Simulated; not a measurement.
**TlCl: equation of state with PBE**

TlCl:

```
Tl Cl
1.0
     0.00000    3.21955    3.21955
     3.21955    0.00000    3.21955
     3.21955    3.21955    0.00000
Tl Cl
1 1
Direct
  0.00000 0.00000 0.00000
  0.50000 0.50000 0.50000
```

The cell comes from a database or a generator and needn't be the stable form of this composition.

- Program: an electronic-structure code
- Task: equation of state
- Functional: PBE
- Potentials or basis: built-in PAW
- Cutoff: 420 eV
- Density cutoff: 1680 eV
- k mesh: 7 × 7 × 7
- Occupations: fermi-dirac, width 0.05 eV
- Spin: no spin polarisation

- Equilibrium volume: 34.84 Å³/atom
- Bulk modulus: 18.1 GPa
- Pressure derivative of the bulk modulus: 4.9

Energy against volume, from the lowest point:
```csv
volume (Å³/atom),energy (meV/atom)
31.370,24.01
32.037,15.00
32.705,8.34
33.372,3.77
34.040,1.05
34.707,0.00
35.375,0.43
```

All runs of the series together: 5.8 s on 2 threads of Arm Neoverse V1 (shared host).

The run has no spin-orbit coupling, so splittings on Tl are missing.
